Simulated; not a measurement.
**Bands of MgPd**

```yaml
crystal:
  lattice:
    - [3.16000, 0.00000, 0.00000]
    - [0.00000, 3.16000, 0.00000]
    - [0.00000, 0.00000, 3.16000]
  atoms:
    - { symbol: Mg, position: [0.00000, 0.00000, 0.00000] }
    - { symbol: Pd, position: [0.50000, 0.50000, 0.50000] }
```

Atom numbers follow the list: Mg1, Pd2.

The cell is COD entry 1538006, as deposited and not checked against the literature; nothing was relaxed.

Spin polarisation is left out, and whether a magnetic state lies lower isn't shown here.

Computed with DFT, PBE, all-electron LAPW, scalar-relativistic.

Settings: a Γ-centred 12×12×12 k mesh, Fermi–Dirac smearing of 0.03 eV, basis error target 1 meV/atom, no spin polarisation.

Points in fractions of the reciprocal vectors of this cell: Γ (0, 0, 0), X (0, 0.5, 0), M (0.5, 0.5, 0), R (0.5, 0.5, 0.5). The path joins them by straight lines in the order Γ–X–M–Γ–R–X–R–M; legs that retrace an earlier one aren't tabulated. Energies are in eV from the Fermi level.

(1) Metal or insulator at this level of theory?

(2) Tabulate bands 12 to 16, counted from the lowest band of the run, along the path.

Results:

(1) No gap opens: metallic or semimetallic.

(2) 
```
k (1/Å)  point  band 12  band 13  band 14  band 15  band 16
   0.00      Γ    -2.05    -2.05    -2.05     7.06     7.06
   0.25           -2.18    -2.18    -2.04     5.26     7.41
   0.50           -2.46    -2.46    -2.00     2.73     8.35
   0.75           -2.72    -2.72    -1.97     0.64     8.70
   0.99      X    -2.82    -2.82    -1.96    -0.28     8.50
   1.24           -2.80    -2.27    -2.08    -0.27     8.15
   1.49           -2.76    -2.35    -1.43    -0.25     6.17
   1.74           -2.60    -2.10    -0.62    -0.23     3.83
   1.99      M    -2.70    -1.35    -0.24    -0.24     2.68
   2.34           -2.61    -2.28    -1.88     1.03     3.78
   2.69           -2.78    -2.43    -2.38     3.02     4.54
   3.04           -2.31    -2.18    -2.15     5.30     5.83
   3.39      Γ    -2.05    -2.05    -2.05     7.06     7.06
   3.82           -2.31    -2.29    -2.29     5.59     5.59
   4.26           -2.75    -2.75    -2.44     4.29     4.29
   4.69           -1.91    -1.91     0.13     3.71     3.71
   5.12      R    -1.30    -1.30     3.45     3.45     3.45
   5.47           -1.89    -1.60     1.51     2.10     4.54
   5.82           -2.82    -2.51     0.02     0.09     6.83
   6.17           -3.05    -2.20    -1.75    -0.24     8.06
   6.52      X    -2.82    -2.82    -1.96    -0.28     8.50
   7.93      R    -1.30    -1.30     3.45     3.45     3.45
   8.18           -1.75    -1.31     2.74     2.74     3.21
   8.43           -2.66    -1.33     1.46     1.46     2.90
   8.67           -3.05    -1.34     0.31     0.31     2.73
   8.92      M    -2.70    -1.35    -0.24    -0.24     2.68
```

Time and hardware: the run behind this (2 atoms in its input) needed 14 s on one thread (processor not recorded). The program was a development build.
